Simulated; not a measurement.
Set up this calculation, as the native input.

| Property | Result |
| --- | --- |
| Task | single point |
| Functional | PBEsol |
| Potentials or basis | built-in PAW |
| Cutoff | 420 eV (not typed: the program's choice for these potentials) |
| k mesh | 11 × 11 × 11 |
| Occupations | fermi-dirac, width 0.05 eV |
| Spin | collinear spin, ferromagnetic start |
| Starting moments | [0.8] μB |
| Fixed moment | 0.8 μB |

Crystal: Fe.

```
Fe
1.0
    -1.44300    1.44300    1.44300
     1.44300   -1.44300    1.44300
     1.44300    1.44300   -1.44300
Fe
1
Direct
  0.00000 0.00000 0.00000
```

One way to write it, as run:

input.yaml

```yaml
crystal:
  lattice:
    - [-1.443, 1.443, 1.443]
    - [1.443, -1.443, 1.443]
    - [1.443, 1.443, -1.443]
  atoms:
    - { symbol: Fe, position: [0.0, 0.0, 0.0], spin: 0.8 }
hamiltonian:
  xc: pbesol
  pseudopotentials: { kind: paw }
magnetization:
  spin_polarized: true
  initial_magnetization: 0.8
  spin_locking: { lock_magnetization: hard }
kpoints:
  mp_grid: { grid: [11, 11, 11] }
scf:
  occupations: { method: fermi_dirac, width: 0.05 }
  lower_state_search: "off"
output:
  forces: true
  stress: true
  eigenvalues: true
  write_density: true
  write_potential: true
  elf: true
  volumetric_format: npy
```

Potentials or basis: built-in PAW.

The run is started by

```bash
$ dft run input.yaml --threads 2 --pin off --max-ram 5632MiB --backend cpu --events-out ev --progress --plain --runs-dir out
```

Results of the run:

```yaml
Pressure: -32.5 GPa
Net_moment: 0.80 μB per cell
Absolute_moment: 0.92 μB per cell
Site_moments: Fe +0.85 μB
```

Caveat: the pressure on the cell as given is tens of GPa; the total moment is fixed, so each spin has its own Fermi level; the PAW data sets come from PBE, with cores solved anew for the run's functional, which leaves a small shift of forces and pressure; the thresholds are loose for stress.

Run time: 1.4 s on 2 threads of Arm Neoverse V1 (shared host), peak memory 0.26 GiB.
